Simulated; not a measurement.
Compressing TiPd: a fit and a missing row

TiPd, Pm-3m, a = 3.132 Å. The structure is a COD entry; whether it is the stable form wasn't checked. The program: PBEsol, PAW, 420 eV, Γ-centred 14×14×14 mesh on 2 atoms, Gaussian smearing 0.10 eV; no spin polarisation. Symmetry fixes shape and atoms, so the cell is only scaled; pressure is positive in compression.

```tsv
V (Å³/atom)	P (GPa)
13.517	?
13.978	19.80
14.438	12.09
14.899	5.56
15.360	0.01
15.821	-4.69
16.282	-8.67
16.896	-13.04
```

Question: Take V0 = 15.360 Å³/atom, count pressures from its P0 = 0.01 GPa, fit the third-order Birch–Murnaghan form to the other rows, and predict the missing pressure.

Answer: With the Eulerian strain f = ½[(V0/V)^(2/3) − 1] and y = (P − P0)/[3f(1 + 2f)^(5/2)], the form is the line y = B0 + 1.5 B0 (B0′ − 4) f. Rows (f, y): 0.03244, 173.8; 0.02107, 172.4; 0.01026, 171.4; -0.00976, 168.6; -0.01906, 167.3; -0.03078, 165.7. Means f = 0.0006950, y = 169.87; Σ(Δf)² = 0.003005, ΣΔfΔy = 0.3862; the slope is their ratio. y = 169.8 + 128.5 f GPa, so B0 = 169.8 GPa and B0′ = 4 + 2 × (128.5)/(3 × 169.8) = 4.50. At V = 13.517, f = 0.04447, y = 175.51 and P = 28.98 GPa. The run gave 28.90 GPa, so the fit is 0.08 GPa too high, a small miss on the scale of the series.

Wall times with 2 atoms in the input, where recorded: PBEsol single point (7 runs), 2.1 to 8.4 s each; PBEsol cell relaxation, 19 s. They ran on one thread of Intel Xeon 6975P-C (Granite Rapids) or Intel Xeon at 2.5 GHz (Skylake/Cascade Lake). This isn't a like-for-like benchmark. The hosts were shared with other jobs. The program was a development build.
